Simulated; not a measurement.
# CuCl2 (I4/mmm): equation of state

How stiff is CuCl2 in PBE, and what volume does it want? The cell is scaled to several volumes.

Everything below comes from runs of the program. Logs are shortened: lines on timing, memory, paths and dates and some standing lists are left out, and cuts for length are marked.

## 1. The structure

Symmetry: I4/mmm, No. 139, tetragonal system. Conventional cell: a = 4.510 Å, b = 4.510 Å, c = 13.720 Å, α = 90.00°, β = 90.00°, γ = 90.00°. Cu (site symmetry 4/mmm) has 4 Cl at 2.25 Å as nearest neighbours. Cl (site symmetry mmm) has 2 Cu at 2.25 Å as nearest neighbours.

Measurements of this composition are mostly on another form, of space group No. 12.

## 2. Equation of state, PBE

Potentials or basis: all-electron LAPW, scalar-relativistic.

No new run: the results of the series are fitted here.

Results:

```yaml
Equilibrium_volume: 47.13 Å³/atom
Bulk_modulus_at_fixed_shape_and_positions: 21 GPa
Pressure_derivative_of_the_bulk_modulus: 4.8
```

Energy against volume, from the lowest point:
```csv
volume (Å³/atom),energy (meV/atom)
43.714,18.92
44.644,9.54
45.574,3.50
46.505,0.43
47.435,0.00
48.365,1.93
49.295,5.97
```

Caveat: the cell was scaled at fixed shape and fractional positions, which overstates the stiffness of a crystal with free parameters, most of all of layers and chains; the run has no spin polarisation.

Time and hardware: the PBE equation of state behind this (3 atoms in its input) took 4.2 min (wall time) on 2 threads of Arm Neoverse V1. The host was shared with other jobs. The program was a development build.
